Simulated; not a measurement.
WO3: the effect of functional

The system is WO3.

```xyz
8
Lattice="5.3031 0.0000 0.0000 0.0000 5.3031 0.0000 0.0000 0.0000 3.9348" Properties=species:S:1:pos:R:3 pbc="T T T"
W     0.0000    2.6515    0.2613
W     2.6515    0.0000    3.6735
O     0.0000    2.6515    1.9910
O     2.6515    0.0000    1.9438
O     1.3258    1.3258    0.0000
O     3.9773    1.3258    0.0000
O     3.9773    3.9773    0.0000
O     1.3258    3.9773    0.0000
```

Alike in all runs:

```yaml
Program: an electronic-structure code
Task: band structure
Potentials_or_basis: built-in PAW
k_mesh: 4 × 4 × 5
Occupations: fermi-dirac, width 0.05 eV
Spin: no spin polarisation
```

Q: One run gave: gap on the mesh 0.94 eV; pressure 2.0 GPa; largest force 0.52 eV/Å. Which functional did it use?
A. revPBE
B. r2SCAN
C. BLYP
D. RPBE
E. PBEsol

A: B.

```csv
functional,cutoff,gap on the mesh (eV),pressure (GPa),largest force (eV/Å)
PBEsol,420 eV (not typed: the program's choice for these potentials),0.57,2.5,0.88
RPBE,420 eV (not typed: the program's choice for these potentials),0.68,11.1,1.06
revPBE,420 eV (not typed: the program's choice for these potentials),0.67,10.2,1.05
BLYP,420 eV (not typed: the program's choice for these potentials),0.68,12.4,1.37
r2SCAN,500 eV (not typed: the program's choice for these potentials),0.94,2.0,0.52
```

Caveats: spin-orbit coupling is left out, which moves the levels of the heavy elements; the cell was measured hot, at 1200 K; the PAW data sets come from PBE, with cores solved anew for the run's functional, which leaves a small shift of forces and pressure; forces of over 1 eV/Å show positions far from the minimum, so gaps and moduli don't describe the material at rest (some runs).

Wall-clock times with 8 atoms in the input: revPBE band structure, 4.4 s; BLYP band structure, 4.4 s; RPBE band structure, 4.5 s; PBEsol band structure, 6.4 s; r2SCAN band structure, 12 s. They ran on 4 threads of Arm Neoverse V2. Launch command: `dft run input.yaml --threads 4 --pin off --max-ram 11264MiB --backend cpu --events-out ev --progress --plain --runs-dir out`. This isn't a like-for-like benchmark. The hosts were shared, and the program was a development build.
